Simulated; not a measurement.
Quadrupolar parameters in Na₃PaF₈

The cell is a diffraction structure from the COD whose atoms were relaxed with PBE, the cell held.

Space group I4/mmm (No. 139); a = 5.4415, c = 10.8482 Å.

```
site  Wyckoff  site symmetry       x       y       z
 Na1       4d           -4m2  0.5000  0.0000  0.2500
 Na3       2b          4/mmm  0.0000  0.0000  0.5000
  Pa       2a          4/mmm  0.0000  0.0000  0.0000
   F      16m            ..m  0.2349  0.2349  0.1178
```

One atom of each set is listed; the run and its k-mesh use a cell of 12 atoms with edges of 6.65, 6.65, 6.65 Å.

Method: Kohn–Sham DFT, r2SCAN, plane waves and PAW, scalar-relativistic, 500 eV cutoff, Γ-centred 5×5×5 k-points, Fermi–Dirac smearing 0.02 eV.

C_Q = eQV_zz/h, which is 24.18 MHz for Q = 1 b and V_zz = 10²¹ V/m²; η = (V_xx − V_yy)/V_zz.

23Na: I = 3/2, Q = 104.0 mb; ²³¹Pa: I = 3/2, Q = -1720 mb. Q values from Pyykkö, Mol. Phys. 116, 1328 (2018).

**Question.** Give the quadrupolar parameters of the distinct sites.

**Answer.** 

```
site  atoms                          first shell  V_zz (10²¹ V/m²)     η  C_Q (MHz)
 Na1      2                        8 F at 2.40 Å            -0.078  0.00     -0.196
 Na3      1                        8 F at 2.41 Å              0.21  0.00      0.517
  Pa      1                        8 F at 2.21 Å            -0.068  0.00       2.83
   F      8  1 Pa at 2.21 Å, 3 Na at 2.40–2.41 Å              4.64  0.00          –
```

An axis of threefold or higher order runs through Na1, Na3 and Pa, so V_zz lies along it and η is zero. At F V_zz points along its shortest bond, to Pa (within 1°).

F has no stable isotope with a ground-state quadrupole moment in the table, so no C_Q is given.

Spin–orbit coupling is left out, which shifts gradients on Pa by tens of per cent.

Cost: a run of the calculation behind this (12 atoms in its input) took 27 s on one thread of Intel Xeon 6975P-C (Granite Rapids). Command: `dft run input.yaml --threads 1 --pin off --max-ram 3072MiB --backend cpu --events-out ev --progress --plain --runs-dir out`. The host was shared with other jobs. The program was a development build.
